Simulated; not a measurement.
A sound run on MnSe (Fm-3m), start Mn1↑ Mn2↓ (DFT, PBE, all-electron LAPW, scalar-relativistic):

```yaml
crystal:
  lattice:
    - [0.0, 2.72, 2.72]
    - [-2.72, 2.72, 0.0]
    - [-2.72, -2.72, 5.44]
  atoms:
    - { symbol: Mn, position: [0.0, 0.0, 0.0], spin: 4.0 }
    - { symbol: Mn, position: [0.0, 0.5, 0.5], spin: -4.0 }
    - { symbol: Se, position: [0.5, 0.25, 0.75] }
    - { symbol: Se, position: [0.5, 0.75, 0.25] }
magnetization:
  spin_polarized: true
kpoints:
  mp_grid: { grid: [10, 10, 10] }
scf:
  occupations: { method: fermi_dirac, width: 0.03 }
  lower_state_search: "off"
hamiltonian:
  xc: pbe
  pseudopotentials: { kind: all_electron, lapw: { basis_error: 0.0005 } }
output:
  forces: true
  stress: true
  eigenvalues: true
  populations: true
```

It converged in 13 iterations. Site moments (μB): Mn1 4.30, Mn2 -4.30, Se3 0.00, Se4 0.00. Cell moment 0.00 μB. Pressure -1.49 GPa.

The input is then changed, output keys apart:

```diff
-    - [0.0, 2.72, 2.72]
-    - [-2.72, 2.72, 0.0]
-    - [-2.72, -2.72, 5.44]
+    - [0.0, 5.14005499, 5.14005499]
+    - [-5.14005499, 5.14005499, 0.0]
+    - [-5.14005499, -5.14005499, 10.28010998]
+  max_iter: 80
```

Question: What happens?

Answer: The run converged. Free energy -195295.1461 eV against -195309.1307 eV, cell moment 0.00 μB, pressure -0.82 GPa. These settings were drawn wide on purpose, so the numbers show their effect and aren't offered as converged values. The fault put in on purpose is a lattice typed in bohr; the log may name another complaint first.
```
Mn: projections on atomic orbitals take those of the free atom 1s2 2s2 2p6 3s2 3p6 3d5 4s2, of charge +0.00 (hamiltonian.pseudopotentials.projection_atoms)
Se: projections on atomic orbitals take those of the free atom 1s2 2s2 2p6 3s2 3p6 3d10 4s2 4p4, of charge +0.00 (hamiltonian.pseudopotentials.projection_atoms)
LAPW: plane waves up to 3.846 Å⁻¹, error target 5.0e-4 eV per atom; small_component_spin mean_spin; Mn in spheres of 2.557 Å, 15 of its electrons in bands, Dirac shells []; Se in spheres of 2.583 Å, 16 of its electrons in bands, Dirac shells [] (how accurate: hamiltonian.pseudopotentials.lapw.basis_error, Limitations)
Engine: dft
Pseudopotentials: kind: all_electron
Pseudopotential: Mn, LAPW, valence charge 15, lapw/all_electron/scalar/gaussian/Mn, Koelling and Harmon's equation, gaussian nucleus
Pseudopotential: Se, LAPW, valence charge 16, lapw/all_electron/scalar/gaussian/Se, Koelling and Harmon's equation, gaussian nucleus
Functional definition: PBE
  parameter kappa = 0.804
  parameter beta = 0.06672455060314922
  exchange = pbe_x(kappa = kappa, mu = beta*pi^2/3)
  correlation = pbe_c(beta = beta)
Crystal: 4 atoms, lattice volume = 543.204 Å³
Basis set: ecut = 56.35265444272643 eV, 525 PW (Γ), exchange–correlation at level 2
[...]
  P = ⅓ Tr σ = -0.8244 GPa (-8.244 kbar)
--- Band table (eV; the first three rows and the last of 232) ---
  k-point 0 ↑: bands = ["-85.6928", "-80.7257", "-54.4420", "-54.4404", "-54.4404", "-49.5486", "-49.5481", "-49.5481", "-48.5840", "-48.5840", "-48.5837", "-48.5837", "-48.5837", "-48.5837", "-48.5830", "-48.5830", "-48.5830", "-48.5830", "-12.9872", "-12.9863", "-6.7005", "-6.6995", "-6.6995", "-6.6094", "-6.6094", "-4.1328", "-2.6743", "-2.5385", "-2.5385", "-2.5090", "-2.5078", "-2.5078", "-2. …
  k-point 1 ↑: bands = ["-85.6928", "-80.7257", "-54.4420", "-54.4404", "-54.4404", "-49.5486", "-49.5481", "-49.5481", "-48.5840", "-48.5840", "-48.5837", "-48.5837", "-48.5837", "-48.5837", "-48.5830", "-48.5830", "-48.5830", "-48.5830", "-12.9872", "-12.9864", "-6.7005", "-6.6995", "-6.6995", "-6.6094", "-6.6094", "-4.1328", "-2.6758", "-2.5386", "-2.5386", "-2.5077", "-2.5077", "-2.5061", "-2. …
  k-point 2 ↑: bands = ["-85.6928", "-80.7257", "-54.4420", "-54.4404", "-54.4404", "-49.5486", "-49.5481", "-49.5481", "-48.5840", "-48.5840", "-48.5837", "-48.5837", "-48.5837", "-48.5837", "-48.5830", "-48.5830", "-48.5830", "-48.5830", "-12.9871", "-12.9864", "-6.7005", "-6.6995", "-6.6995", "-6.6094", "-6.6094", "-4.1328", "-2.6797", "-2.5388", "-2.5388", "-2.5075", "-2.5075", "-2.4987", "-2. …
  k-point 115 ↓: bands = ["-85.6928", "-80.7257", "-54.4420", "-54.4404", "-54.4404", "-49.5486", "-49.5481", "-49.5481", "-48.5840", "-48.5840", "-48.5837", "-48.5837", "-48.5837", "-48.5837", "-48.5830", "-48.5830", "-48.5830", "-48.5830", "-12.9861", "-12.9861", "-6.7000", "-6.6994", "-6.6992", "-6.6093", "-6.6093", "-4.0871", "-2.6892", "-2.5827", "-2.5757", "-2.5466", "-2.5341", "-2.5076", "- …
--- Löwdin populations: 4 sites ---
  site symbol       q [e]    m [muB]
     0     Mn     24.3942     5.5709
     1     Mn     24.3942    -5.5709
     2     Se     34.5493    -0.0000
     3     Se     34.5493    -0.0000
  spilling = 0.000957 (of n_electrons = 118.000000)
```

Time and hardware: two timed runs behind this (inputs of 4 atoms) took 30 s of wall time each, on 2 threads of AMD EPYC 9R45 (Zen 5). Launch command: `dft run input.yaml --threads 2 --pin off --max-ram 6144MiB --backend cpu --events-out ev --progress --plain --runs-dir out`. The hosts were shared, and the program was a development build.
